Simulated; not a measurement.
Runs of the program on CdTe. Symmetry: P6_3mc, No. 186, hexagonal system. Conventional cell: a = 4.633 Å, b = 4.633 Å, c = 7.602 Å, α = 90.00°, β = 90.00°, γ = 120.00°. Te (site symmetry 3m) is surrounded by 4 Cd at 2.84 to 2.85 Å. Cd (site symmetry 3m) is surrounded by 4 Te at 2.84 to 2.85 Å. Measurements of this composition are mostly on another form, of space group No. 216.

```csv
task,level,cell,k mesh,points for each segment of the path,gap on the mesh (eV),pressure (GPa),largest force (eV/Å)
band structure,PBEsol,as given,7 × 7 × 4,14,0.59,-1.3,0.01
band structure,PBE,as given,7 × 7 × 4,14,(b),1.0,-
relaxation of cell and atoms,PBE0,relaxed,4 × 4 × 2,-,2.20,0.0,0.01
band structure,LDA,as given,7 × 7 × 4,14,0.43,(a),0.01
```

Alike in all rows: potentials or basis built-in PAW; no spin polarisation; cutoff (eV) 420; smearing fermi-dirac 0.05 eV.

Estimate the missing entries.

(a) -2.8; (b) 0.69.

Caveats: spin-orbit coupling is left out, which moves the levels of the heavy elements; the PAW data sets come from PBE, with cores solved anew for the run's functional, which leaves a small shift of forces and pressure (some runs); the plane-wave basis is chosen anew once the cell has moved, so the energies of steps on either side of that aren't comparable (some runs).

A k mesh can miss the band edges, and the runs leave out spin-orbit coupling on Cd, Te.

Wall-clock times with 4 atoms in the input: PBEsol band structure, 23 s on 2 threads; PBE band structure, 30 s on 2 threads; LDA band structure, 47 s on one thread; PBE0 cell relaxation, 2.3 min on 2 threads. They ran on Intel Xeon at 2.3 GHz or Intel Xeon at 2.7 GHz. Each time covers all that its run computed. The hosts were shared, and the program was a development build.
